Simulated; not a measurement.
# ZrH: how well frozen cores do, part 2 of 2

Does the method matter for ZrH? The same cell, functional and mesh are run with full-potential LAPW, PAW with frozen cores and datasets made for this crystal.

DFT PBE; a database cell (COD). «Crystal datasets» are all-electron PAW datasets made for this crystal.

## 4. Datasets made for this crystal

Input file input.yaml:

```yaml
crystal:
  lattice:
    - [3.2427916985, 0.0, 0.0]
    - [0.0, 3.2427916985, 0.0]
    - [0.0, 0.0, 4.948]
  atoms:
    - { symbol: Zr, position: [0.0, 0.5, 0.0] }
    - { symbol: Zr, position: [0.5, 0.0, 0.5] }
    - { symbol: H, position: [0.0, 0.0, 0.75] }
    - { symbol: H, position: [0.0, 0.0, 0.25] }
kpoints:
  mp_grid: { grid: [9, 9, 6] }
  band_path:
    path:
      - [0.0, 0.0, 0.0]
      - [0.0, 0.5, 0.0]
      - [0.5, 0.5, 0.0]
      - [0.0, 0.0, 0.0]
      - [0.0, 0.0, 0.5]
      - [0.0, 0.5, 0.5]
      - [0.5, 0.5, 0.5]
      - [0.0, 0.0, 0.5]
      - [0.0, 0.5, 0.0]
    npoints: 8
scf:
  occupations: { method: fermi_dirac, width: 0.01 }
hamiltonian:
  xc: pbe
  pseudopotentials: { kind: all_electron, datasets: crystal }
output:
  forces: true
  stress: true
  eigenvalues: true
  efg: { contact_densities: true }
```

The log of the run:

```text
hamiltonian.pseudopotentials.datasets: crystal makes datasets for this crystal and solves the spheres of its atoms anew in each pass: cutoff 280.0 eV, the density's 1120.0 eV; for an error of 0.50 meV an atom under PBE, 2.0 meV for the cell; an energy difference from a run of another recipe may be off by several times the error for the cell, under r2SCAN by more, where some 0.1 meV an atom stays at smaller errors; H in spheres of 0.741 Å, 1 of its electrons in bands; Zr in spheres of 1.296 Å, 12 of its electrons in bands
band count auto-derived: 23 (N_el = 26.0; filled up to band 13; 17 by the electrons, moments and atoms)
Zr: output.efg is read without spin–orbit coupling, which moves field gradients at and beside such atoms by some per cent and up to a factor of two; PAW files take it under magnetization.noncollinear and magnetization.spin_orbit
Engine: dft
Pseudopotentials: kind: all_electron
Pseudopotential: Zr, paw, valence charge 12, recommended cutoff 280 eV (normal), Koelling and Harmon's equation, gaussian nucleus
Pseudopotential: H, paw, valence charge 1, recommended cutoff 280 eV (normal), Koelling and Harmon's equation, gaussian nucleus
Functional definition: PBE
  parameter kappa = 0.804
  parameter beta = 0.06672455060314922
  exchange = pbe_x(kappa = kappa, mu = beta*pi^2/3)
  correlation = pbe_c(beta = beta)
Crystal: 4 atoms, lattice volume = 52.032 Å³
Basis set: ecut = 280 eV, 537 PW (Γ), exchange–correlation on 36×36×60 points (8 copies of the dense FFT grid, shifted against one another)
Bands: 23, of which v1, the nominal top of the filled ones, is band 13 counted from 1 (12 counted from 0)
Symmetry: 16 space group operations
Space group: P42/mmc (ITA 131), of the structure as read, at distance tolerance 3.7e-5 Å
k-points: 60 of 486
Non-local potential: Zr, projectors of the file, l = 0: 2, l = 1: 2, l = 2: 2
Non-local potential: H, projectors of the file, l = 0: 1, l = 1: 1
PAW form: soft (Blöchl's): semilocal exchange-correlation on the pseudo side does not see the compensation charge
PAW one-centre angular grid: Zr, 590 points (default); XC on its mesh's 1873 points in the sphere
PAW one-centre angular grid: H, 110 points (default); XC on its mesh's 2059 points in the sphere
Initial density: superposition of atomic densities (neutral atoms: chi_scale 0, normalization atom)
Initial wavefunctions: pseudopotential atomic-orbital guess
Functional: x = pbe(κ = 0.804, μ = 0.2195149727645171), c = pbe(β = 0.06672455060314922)
iter 1 solved again at ethr=9.81e-3 eV; its pass at ethr=1.00e-1 eV (dr2=2.55e0 eV) is discarded
SCF iter   1: F=—  HF=-195888.611962 eV  |F-HF|=—  |Δ(HF+E_count)|=         —  Δρ=7.05e-2  dr2=2.61e0  ethr=9.81e-3  ⟨swp⟩=2.0  Hψ=7323  notcnv=0
preconditioner: auto → Kerker (q_TF=auto, 2.430 Å⁻¹)  [metal: Δε(μ)=0.010 eV  Ē_g=8.217 eV  σ=0.010 eV  W_gap=0.25  n_scr=14 (ndim 8)  ℏωp=16.3 eV  f_vac=0.000  D(μ)=2.15/eV (n_scr^D=16)]
SCF iter   2: F=—  HF=-195887.977523 eV  |F-HF|=—  |Δ(HF+E_count)|=   6.34e-1  Δρ=3.83e-2  dr2=8.40e-1  ethr=9.81e-3  ⟨swp⟩=2.0  Hψ=2762  notcnv=0  defer=1
iter 3 solved again at ethr=4.67e-5 eV; its pass at ethr=3.23e-3 eV (dr2=1.21e-2 eV) is discarded
SCF iter   3: F=—  HF=-195887.677086 eV  |F-HF|=—  |Δ(HF+E_count)|=   3.00e-1  Δρ=6.61e-3  dr2=1.22e-2  ethr=4.67e-5  ⟨swp⟩=2.5  Hψ=7179  notcnv=0  defer=12
SCF iter   4: F=—  HF=-195887.688952 eV  |F-HF|=—  |Δ(HF+E_count)|=   1.19e-2  Δρ=1.46e-3  dr2=9.83e-4  ethr=4.67e-5  ⟨swp⟩=2.8  Hψ=2818  notcnv=0  defer=14
SCF iter   5: F=—  HF=-195887.690390 eV  |F-HF|=—  |Δ(HF+E_count)|=   1.44e-3  Δρ=4.11e-4  dr2=4.49e-5  ethr=3.78e-6  ⟨swp⟩=3.4  Hψ=3833  notcnv=0  defer=10
SCF iter   6: F=—  HF=-195887.690409 eV  |F-HF|=—  |Δ(HF+E_count)|=   1.86e-5  Δρ=1.29e-4  dr2=7.41e-6  ethr=1.73e-7  ⟨swp⟩=2.1  Hψ=2196  notcnv=0  defer=5
SCF iter   7: F=—  HF=-195887.690409 eV  |F-HF|=—  |Δ(HF+E_count)|=   2.23e-7  Δρ=1.94e-5  dr2=1.96e-7  ethr=2.85e-8  ⟨swp⟩=3.0  Hψ=2292  notcnv=0  defer=3
SCF iter   8: F=-195887.690409 eV  HF=-195887.690409 eV  |F-HF|=5.91e-9  |Δ(HF+E_count)|=   8.09e-9  Δρ=4.65e-6  dr2=1.53e-8  ethr=7.55e-10  ⟨swp⟩=2.7  Hψ=2245  notcnv=0  defer=2
SCF 1 converged in 8 iterations: F = -195887.690396 eV  dr2 = 1.53e-8
  Residual-converged pass: ⟨swp⟩=3.0  Hψ=2686  notcnv=0  max |occ|·‖R‖ = 6.6e-6 eV (tolerance 6.7e-6 eV)  dr2=1.60e-8  dr2_onsite=1.85e-9  max |Δocc| = 1.1e-9
NSCF: frozen V_eff on 65 k-points
SCF converged after 8 iterations
Free energy (F): -195887.690396 eV
Harris-Foulkes:  -195887.690396 eV  (|F-HF|=5.91e-9)
Internal energy: -195887.689931 eV  (E = F + TS)
E sigma→0 (E₀):  -195887.690164 eV
Entropy (-TS):   -0.000465 eV (-0.116 meV/atom)
Past the cutoff: the bands carry plane waves up to 1.75 times it, of which those up to 1.5 times it add -0.000200 eV an atom, each by itself; the spheres take 0.000152 eV an atom off the energy for waves past 1.75 times it
By the cutoff:   a pressure is off by up to 0.006 GPa (1.2 times the spheres' own share and the shells' term, over an atom's volume, and 0.004 GPa: a bound that held against runs at twice the plane waves)
Past the cutoffs: a stress includes 0.0016 GPa for waves and charges beyond them, in addition to the slope of what the spheres take
In the spheres:  the bands' charges fall short by 6.9e-7 e at most (sound up to 1e-3)
Fermi energy:    14.371124 eV
--- Per-component energies (eV) ---
  The terms above E_closure are by the made datasets' own strengths, without shells solved beside the bands.
--- Forces (eV/Å), atoms counted from 1 ---
  atom   1  Zr     0.00000000     0.00000000     0.00000000
  atom   2  Zr    -0.00000000     0.00000000     0.00000000
  atom   3  H      0.00000000     0.00000000    -0.00000000
  atom   4  H      0.00000000     0.00000000     0.00000000
  max |Σ_I F_I| component: 3.16e-30 eV/Å
--- Stress (GPa, compression-positive) ---
        0.604824       0.000000       0.000000
        0.000000       0.604824       0.000000
        0.000000       0.000000       2.005440
  P = ⅓ Tr σ = 1.0717 GPa (10.717 kbar)
--- PAW observables at the nuclei: V_zz in 10²¹ V/m², potentials from the cell's mean, atoms counted from 1 ---
  atom   1  Zr V_zz =    +7.438022   η = 0.0302   by run symmetry: allowed
            electrostatic potential = -5926.704371 V   contact ρ = 490589.033826 e/Å³
  atom   2  Zr V_zz =    +7.438022   η = 0.0302   by run symmetry: allowed
            electrostatic potential = -5926.704372 V   contact ρ = 490589.033839 e/Å³
  atom   3  H  V_zz =    +0.082224   η = 0.0000   by run symmetry: allowed
            electrostatic potential = -48.127314 V   contact ρ = 3.080137 e/Å³
  atom   4  H  V_zz =    +0.082224   η = 0.0000   by run symmetry: allowed
            electrostatic potential = -48.127314 V   contact ρ = 3.080137 e/Å³
--- Band table (eV; the first three rows and the last of 60) ---
  k-point 0: bands = ["-34.5546", "-34.4480", "-12.9149", "-12.4345", "-12.4345", "-12.2211", "-12.2028", "-12.2028", "5.8528", "10.8207", "11.3864", "11.4843", "14.4327", "15.0662", "15.0662", "16.6754", "17.7152", "18.8999", "19.0951", "19.0951"]
  k-point 1: bands = ["-34.5475", "-34.4552", "-12.8718", "-12.4238", "-12.4238", "-12.2713", "-12.2140", "-12.2140", "6.0697", "9.9737", "11.6364", "12.0334", "14.3459", "15.2190", "15.2190", "16.3083", "17.7843", "18.5192", "18.5192", "18.8079"]
  k-point 2: bands = ["-34.5282", "-34.4749", "-12.7517", "-12.4055", "-12.3978", "-12.3978", "-12.2409", "-12.2409", "6.6910", "8.7842", "12.0670", "12.7160", "14.0608", "15.4093", "15.6626", "15.6626", "17.4817", "17.4817", "17.9794", "18.5676"]
  k-point 59: bands = ["-34.4194", "-34.4194", "-12.8616", "-12.8616", "-12.6452", "-12.6452", "-12.4308", "-12.4308", "8.8429", "8.8429", "12.5227", "12.5227", "13.9718", "13.9718", "16.1254", "16.1254", "18.8863", "18.8863", "20.3758", "20.3758"]
```

Run time: 16 s. Hardware: 1 thread, shared host.

Read from it: pressure 1.07 GPa; no gap; Vzz Zr1 7.44 (η = 0.03), H3 0.08 (η = 0.00) (10²¹ V/m²).

```tsv
atom	contact density (e/Å³)
Zr1	490589
H3	3.080137
```

## 5. The methods compared

```
          method  pressure (GPa)  Vzz Zr1 (10²¹ V/m²)  Vzz H3 (10²¹ V/m²)  SCF cycles, all passes
            LAPW            1.07                    –                   –                       9
             PAW            1.05                 7.50                0.09                       6
crystal datasets            1.07                 7.44                0.08                       8
```

## 6. Outcome

What follows sums up all 2 parts.

| quantity | value |
| --- | --- |
| pressure | LAPW 1.07, PAW 1.05, crystal datasets 1.07 GPa |
| gap (LAPW) | none |

The pressure of 1.1 GPa pushes the cell to expand, with the atoms held in place. There is no gap at this level; the crystal is a metal here. Within 0.3 eV of the Fermi level the largest projected share is Zr 4d (92 %). The projection holds only the free atom's occupied shells (Zr 5s, Zr 4d, H 1s in this range). The field gradient at Zr1, the largest by crystal datasets, is 7.50 by PAW and 7.44 by crystal datasets (10²¹ V/m²), within 5 %. Spin–orbit coupling is left out, which moves gradients at and beside heavy atoms by some per cent and at worst by a factor of two. PAW lies -0.02 GPa from LAPW in pressure.
